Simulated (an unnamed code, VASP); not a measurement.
Given: the input of a run of VASP 6.6.1 on Au.

File INCAR:

```
AGGAC    = 1.0          
AGGAX    = 1.0          
ALDAC    = 0.0          
ALDAX    = 1.0          
ALGO     = Normal         # electronic algorithm
EDIFF    = 1E-7           # SCF threshold, eV
EDIFFG   = -0.005         # ionic threshold
ENCUT    = 600            # plane-wave cutoff, eV
GGA      = B5             # functional
IBRION   = 2              # ionic algorithm
ISIF     = 3              # what is computed and relaxed
ISMEAR   = -1             # smearing method
IVDW     = 13             # dispersion correction
LASPH    = True           # aspherical terms in the spheres
LCHARG   = False          # write CHGCAR
LREAL    = False          # projectors in reciprocal space
LWAVE    = False          # write WAVECAR
NELM     = 100            # most SCF steps
NSW      = 40             # ionic steps
PREC     = Accurate       # precision mode
SIGMA    = 0.05           # smearing width, eV
VDW_A1   = 0.44488865   
VDW_A2   = 4.0933009    
VDW_S6   = 1.0          
VDW_S8   = 2.34076671
```

Contents of KPOINTS:

```
k-points
0
Gamma
  11 11 11
```

POSCAR

```
Au
1.0
    0.0000000000      2.0350000000      2.0350000000
    2.0350000000      0.0000000000      2.0350000000
    2.0350000000      2.0350000000      0.0000000000
Au
1
Direct
    0.0000000000      0.0000000000      0.0000000000
```

Potentials or basis: VASP PAW PBE potentials, release 64 (Au).

Run with:

```sh
$ cat potpaw_PBE.64/Au/POTCAR > POTCAR
$ mpirun -np 1 vasp_std > vasp.out
```

Q: Set up the same calculation for the unnamed code. Potentials there: unnamed-code PAW.

A: As run (the cutoff follows the program's own potentials):

File input.yaml:

```yaml
crystal:
  lattice:
    - [0.0, 2.035, 2.035]
    - [2.035, 0.0, 2.035]
    - [2.035, 2.035, 0.0]
  atoms:
    - { symbol: Au, position: [0.0, 0.0, 0.0] }
hamiltonian:
  xc: blyp
  pseudopotentials: { kind: paw }
  dispersion: d4
kpoints:
  mp_grid: { grid: [11, 11, 11] }
scf:
  occupations: { method: fermi_dirac, width: 0.05 }
output:
  forces: true
  stress: true
relax:
  f_tol: 0.01
  max_steps: 40
  cell: { stress_tol: 0.05 }
```

Potentials or basis: unnamed-code PAW.

The run is started by

```bash
$ dft run input.yaml --threads 2 --pin off --max-ram 5632MiB --backend cpu --events-out ev --progress --plain --runs-dir out
```

Both were run:

|  | VASP | unnamed code | unnamed code less VASP |
| --- | --- | --- | --- |
| relaxed volume (Å³/atom) | 17.98 | 17.89 | -0.090 |
| relaxed cell length with the largest relative difference (Å) | 2.941 | 2.936 | -0.0049 |
| energy change over the relaxation (meV/atom) | -36 | -31 | +5.6 |

The two sets of potentials don't hold the same shells in valence.

Caveats: the PAW data sets were made with another functional, which shifts forces and pressure a little (VASP); pairwise dispersion overbinds metals, which lowers pressure and volume (VASP); the plane-wave basis is chosen anew once the cell has moved, so the energies of steps on either side of that aren't comparable (unnamed code); the PAW data sets come from PBE, with cores solved anew for the run's functional, which leaves a small shift of forces and pressure (unnamed code). Zero-point motion and thermal expansion aren't in these numbers. The runs have no spin-orbit coupling, so splittings on Au are missing.

Cost of the runs:

|  | VASP | unnamed code |
| --- | --- | --- |
| wall time | not given | 2.5 s |
| run on | 1 core | 2 threads |
| processor | Intel Xeon Platinum 8488C (Sapphire Rapids) | Arm Neoverse V2 |
| launch command | `mpirun -np 1 vasp_std > vasp.out` | `dft run input.yaml --threads 2 --pin off --max-ram 5632MiB --backend cpu --events-out ev --progress --plain --runs-dir out` |

Each run was timed once on a host shared with other jobs, which can slow it. The unnamed code's time covers its whole relaxation, of 6 steps. The unnamed code was a development build. These times show the scale of the cost.
